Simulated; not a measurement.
**Exchange couplings of MnRh (Pm-3m)**

The geometry is a structure as deposited in COD, repeated to hold the magnetic orders, held fixed and not relaxed.

Settings: PBE, 10×10×5 k mesh, Fermi–Dirac smearing of 0.05 eV. PAW means the program on its default frozen-core files. Site moments are integrated in spheres about the atoms.

The input and its command:

```yaml
crystal:
  lattice:
    - [3.044, 0.0, 0.0]
    - [0.0, 3.044, 0.0]
    - [0.0, 0.0, 6.088]
  atoms:
    - { symbol: Mn, position: [0.0, 0.0, 0.0], spin: 3.6 }
    - { symbol: Mn, position: [0.0, 0.0, 0.5], spin: -3.6 }
    - { symbol: Rh, position: [0.5, 0.5, 0.25] }
    - { symbol: Rh, position: [0.5, 0.5, 0.75] }
magnetization:
  spin_polarized: true
kpoints:
  mp_grid: { grid: [10, 10, 5] }
scf:
  occupations: { method: fermi_dirac, width: 0.05 }
  lower_state_search: "off"
hamiltonian:
  xc: pbe
  pseudopotentials: { kind: paw }
output:
  eigenvalues: false
  eigenstates:
    nscf_kmesh: { grid: [10, 10, 5] }
    top_band: c44
    exchange_couplings: { magnetic: [{ species: Mn }] }
```

Command: `dft run input.yaml --threads 2 --pin off --max-ram 6144MiB --backend cpu --events-out ev --progress --plain --runs-dir out`

Site moments (μB): Mn1 3.57, Mn2 -3.57, Rh3 0.00, Rh4 0.00. Cell moment 0.00 μB.

Couplings come from the force theorem (directions of the magnetic atoms constrained, all else relaxed) on a 10×10×5 mesh, with E = −Σ J e_i·e_j over ordered pairs of unit vectors, so positive J favours parallel moments.

```json
{"pair": "Mn1–Mn at 3.04 Å, set 1", "count": "4", "J PAW (meV)": "-0.22"}
{"pair": "Mn1–Mn at 3.04 Å, set 2", "count": "2", "J PAW (meV)": "+1.46"}
{"pair": "Mn1–Mn at 4.30 Å, set 1", "count": "4", "J PAW (meV)": "+1.25"}
{"pair": "Mn1–Mn at 4.30 Å, set 2", "count": "8", "J PAW (meV)": "+2.10"}
{"pair": "Mn1–Mn at 5.27 Å", "count": "8", "J PAW (meV)": "+3.61"}
{"pair": "Mn1–Mn at 6.09 Å, set 1", "count": "4", "J PAW (meV)": "-5.49"}
{"pair": "Mn1–Mn at 6.09 Å, set 2", "count": "2", "J PAW (meV)": "-7.54"}
{"pair": "Mn1–Mn at 6.81 Å, set 1", "count": "8", "J PAW (meV)": "+0.55"}
{"pair": "Mn1–Mn at 6.81 Å, set 2", "count": "8", "J PAW (meV)": "+1.43"}
{"pair": "Mn1–Mn at 6.81 Å, set 3", "count": "8", "J PAW (meV)": "+0.93"}
```

Pairs at one distance with different couplings are listed as sets.

The program reports that this state isn't the lowest of its own couplings.

The couplings come from one mesh, and their convergence in k wasn't tested.

They shouldn't be read as transferable Heisenberg parameters: they are taken about a state that they themselves reject, with itinerant moments.

The runs typed with the search for lower states off end where their start leads. The magnetic state is the one that this cell and start allow. It needn't be the compound's measured order, which may need a larger cell or be absent.

Timing: the run behind this (4 atoms in its input) took 5 min on 2 threads of Arm Neoverse V1, with a peak memory of 0.97 GiB. The host was shared with other jobs. The program was a development build.
